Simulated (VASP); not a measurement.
Crystal: Fe2O3 (Hematite).

```xyz
10
Lattice="2.5190 1.4543 4.5907 -2.5190 1.4543 4.5907 0.0000 -2.9087 4.5907" Properties=species:S:1:pos:R:3 pbc="T T T"
Fe    0.0000    0.0000    4.8932
Fe    0.0000    0.0000    1.9928
Fe    0.0000    0.0000    8.8788
Fe    0.0000    0.0000   11.7792
O     0.7706   -1.5740    8.0337
O    -1.7484    0.1197    8.0337
O     0.9779    1.4543    8.0337
O    -0.7706    1.5740    5.7383
O     1.7484   -0.1197    5.7383
O    -0.9779   -1.4543    5.7383
```

Base run:

```yaml
Program: VASP 6.6.1
Functional: PBE
Potentials_or_basis: VASP PAW PBE potentials, release 64 (Fe, O)
Cutoff: 520 eV
k_mesh: 7 × 7 × 7
Occupations: gaussian, width 0.015 eV
Spin: collinear spin, ferromagnetic start
Starting_moments: "[3.0, 3.0, 3.0, 3.0, 0.0, 0.0, 0.0, 0.0, 0.0, 0.0] μB"
```

Its results: pressure -4.6 GPa; net moment 13.68 μB per cell; site moments Fe +3.10; O +0.14 μB; largest force 0.905 eV/Å.

Question: The run is repeated on the same cell with these changes: potentials or basis from VASP PAW PBE potentials, release 64 (Fe, O) to VASP PAW PBE potentials, release 64 (Fe, O_s); cutoff from 520 eV to 400 eV; occupations from gaussian, width 0.015 eV to fermi-dirac, width 0.05 eV. What comes out?

Answer: Pressure -4.9 GPa; net moment 13.57 μB per cell; site moments Fe +3.08; O +0.14 μB; largest force 0.924 eV/Å.

Caveats: only a ferromagnetic start was run, and an antiferromagnetic order may lie lower in energy.

Wall time of the runs with 10 atoms in the input: PBE single point, 7.4 min; PBE band structure, 11 min. They ran on one MPI rank of Intel Xeon Platinum 8488C (Sapphire Rapids). Launch command: `mpirun -np 1 vasp_std > vasp.out`. Each time covers all that its run computed. The hosts were shared, so the times are rough.
